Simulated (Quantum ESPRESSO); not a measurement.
MoPt: equation of state with LDA

MoPt:

```
Pt Mo
1.0
     2.82147    0.00000    0.00000
    -1.41074    2.44347    0.00000
     0.00000    0.00000    4.52709
Pt Mo
1 1
Direct
  0.33333 0.66667 0.50000
  0.66667 0.33333 0.00000
```

The cell comes from a database or a generator and needn't be the stable form of this composition.

```yaml
Program: Quantum ESPRESSO 7.5
Task: equation of state
Functional: LDA
Potentials_or_basis: GBRV 1.5 LDA
Cutoff: 612 eV
Density_cutoff: 4898 eV
k_mesh: 11 × 11 × 6
Occupations: fermi-dirac, width 0.05 eV
Spin: no spin polarisation
```

```
Equilibrium volume                        : 14.71 Å³/atom (rough: see the caveat)
Bulk modulus at fixed shape and positions : 312 GPa (rough)
```

Energy against volume, from the lowest point:
```
volume (Å³/atom)  energy (meV/atom)
          14.669               0.00
          14.981               4.42
          15.293              20.43
          15.605              46.70
          15.917              82.10
          16.230             125.46
          16.542             175.91
```

All runs of the series together: 49 s on 2 threads of AMD EPYC 9R45 96-Core Processor (Zen 5), with other jobs on the host.

Caveat: the minimum lies near or beyond the end of the volumes run; the cell was scaled at fixed shape and fractional positions, which overstates the stiffness of a crystal with free parameters, most of all of layers and chains. The run has no spin-orbit coupling, so splittings on Pt are missing.
